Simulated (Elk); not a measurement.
AlAs: equation of state with LDA

AlAs:

```
CELL_PARAMETERS angstrom
0.00000 2.83040 2.83040
2.83040 0.00000 2.83040
2.83040 2.83040 0.00000
ATOMIC_POSITIONS crystal
As 0.75000 0.75000 0.75000
Al 0.00000 0.00000 0.00000
```

| Property | Result |
| --- | --- |
| Program | Elk 11.2.3 (patched build) |
| Task | equation of state |
| Functional | LDA |
| Potentials or basis | APW+lo converged |
| rgkmax | 10 |
| k mesh | 8 × 8 × 8 |
| Occupations | fermi-dirac, width 0.05 eV |
| Spin | no spin polarisation |

The equilibrium volume is 22.30 Å³/atom and the bulk modulus is 75 GPa. The pressure derivative of the bulk modulus is 4.3.

Energy against volume, from the lowest point:
```
volume (Å³/atom)  energy (meV/atom)
          21.314              11.00
          21.768               3.04
          22.221               0.00
          22.675               1.39
          23.128               6.75
          23.582              15.69
          24.035              27.82
```

All runs of the series together: 17 min on 4 threads of Intel(R) Xeon(R) Processor @ 2.50GHz (Skylake/Cascade Lake) (shared host).

LDA usually gives volumes a few per cent too small. Zero-point motion and thermal expansion aren't in these numbers.
